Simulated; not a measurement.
Input and command of a calculation (plane waves; scalar-relativistic PAW potentials unless the input names others):

```yaml
crystal:
  lattice:
    - [3.7088779, 0.0, 0.0]
    - [0.0, 3.7088779, 0.0]
    - [0.0, 0.0, 3.7088779]
  atoms:
    - { symbol: In, position: [0.0, 0.0, 0.0] }
    - { symbol: Te, position: [0.5, 0.5, 0.5] }
basis:
  ecutwfc: 420
kpoints:
  mp_grid: { grid: [12, 11, 13] }
hamiltonian:
  xc: pbesol
scf:
  occupations: { method: gaussian, width: 0.1 }
  max_iter: 60
output:
  forces: true
  eigenvalues: true
  stress: true
```

```bash
dft run input.yaml --threads 1 --pin off --max-ram 1331MiB --backend cpu --events-out ev --progress --plain --runs-dir out
```

Abridged log:
```
Pseudopotentials: kind: paw
Pseudopotential: In, paw, valence charge 13, recommended cutoff 420 eV (normal)
Pseudopotential: Te, paw, valence charge 16, recommended cutoff 420 eV (normal)
Functional definition: PBEsol
Crystal: 2 atoms, lattice volume = 51.018 Å³
Basis set: ecut = 420 eV, 1021 PW (Γ), exchange–correlation on 50×50×50 points (8 copies of the dense FFT grid, shifted against one another)
Bands: 19, of which v1, the nominal top of the filled ones, is band 15 counted from 1 (14 counted from 0)
Symmetry: 8 space group operations
k-points: 294 of 1716
Initial density: superposition of atomic densities (neutral atoms: chi_scale 0, normalization atom), corrected by the library's trained network
Initial wavefunctions: pseudopotential atomic-orbital guess
Functional: x = pbesol(κ = 0.804, μ = 0.12345679), c = pbesol(β = 0.046)
SCF iter   1: F=—  HF=-12427.070371 eV  |F-HF|=—  |Δ(HF+E_count)|=         —  Δρ=3.07e-3  dr2=4.20e-3  ethr=1.77e-3  ⟨swp⟩=5.5  Hψ=27388  notcnv=0
SCF iter   2: F=—  HF=-12427.067323 eV  |F-HF|=—  |Δ(HF+E_count)|=   3.05e-3  Δρ=1.53e-3  dr2=1.09e-3  ethr=1.45e-5  ⟨swp⟩=2.1  Hψ=9907  notcnv=0
SCF iter   3: F=—  HF=-12427.066951 eV  |F-HF|=—  |Δ(HF+E_count)|=   3.72e-4  Δρ=3.58e-4  dr2=5.31e-5  ethr=3.76e-6  ⟨swp⟩=2.0  Hψ=9744  notcnv=0
SCF iter   4: F=—  HF=-12427.066933 eV  |F-HF|=—  |Δ(HF+E_count)|=   1.82e-5  Δρ=1.90e-4  dr2=1.95e-5  ethr=1.83e-7  ⟨swp⟩=2.0  Hψ=9586  notcnv=0
SCF iter   5: F=—  HF=-12427.066930 eV  |F-HF|=—  |Δ(HF+E_count)|=   2.51e-6  Δρ=5.26e-5  dr2=1.94e-6  ethr=6.74e-8  ⟨swp⟩=1.9  Hψ=7483  notcnv=0
SCF iter   6: F=-12427.066930 eV  HF=-12427.066930 eV  |F-HF|=1.02e-8  |Δ(HF+E_count)|=   6.14e-7  Δρ=6.61e-6  dr2=2.97e-8  ethr=3.45e-10  ⟨swp⟩=5.3  Hψ=31040  notcnv=0
SCF 1 converged in 6 iterations: F = -12427.066930 eV  dr2 = 2.97e-8
SCF converged after 6 iterations
Free energy (F): -12427.066930 eV
Harris-Foulkes:  -12427.066930 eV  (|F-HF|=1.02e-8)
Internal energy: -12427.059938 eV  (E = F + TS)
E sigma→0 (E₀):  -12427.063434 eV
Entropy (-TS):   -0.006992 eV (-3.496 meV/atom)
Fermi energy:    11.548696 eV
--- Forces (eV/Å), atoms counted from 1 ---
  atom   1  In     0.00000000     0.00000000     0.00000000
  atom   2  Te     0.00000000     0.00000000     0.00000000
--- Stress (GPa, compression-positive) ---
        3.522349       0.000000       0.000000
        0.000000       3.703238       0.000000
        0.000000       0.000000       3.236858
  P = ⅓ Tr σ = 3.4875 GPa (34.875 kbar)
```

Question: What should be changed?

Answer: The fault is a mesh that breaks the symmetry (kpoints.mp_grid.grid: [12, 12, 12] → [12, 11, 13], the first being the value of the sound run). Setting it back cures it. The log, from which this was withheld above, says: «Warning: crystal.symmetry: narrowed to the stabiliser of the k-point mesh — unitary ops 48 → 8; excluded 40 operations that carry a point of the 12×11×13 mesh (shift [0, 0, 0]) off the mesh (the run samples exactly the mesh kpoints.mp_grid names, as under crystal.symmetry.detect: false, and its converged state has the mesh's symmetry, not the crystal's; ε∞ …» The run converged all the same, with an energy at zero smearing 4.40 meV/atom below the reference's, pressure 3.49 GPa, largest force 0.000 eV/Å, no gap on the mesh, so convergence alone doesn't show that an input is right. A reference run from the same start on usual settings converged with pressure 3.57 GPa, largest force 0.000 eV/Å, no gap on the mesh.

Time and hardware: of two timed runs behind this (inputs of 2 atoms), the shorter took 11 s of wall time and the longer 37 s, on one thread (processor not recorded). Of these: PBEsol single point, 11 s. The program was a development build.
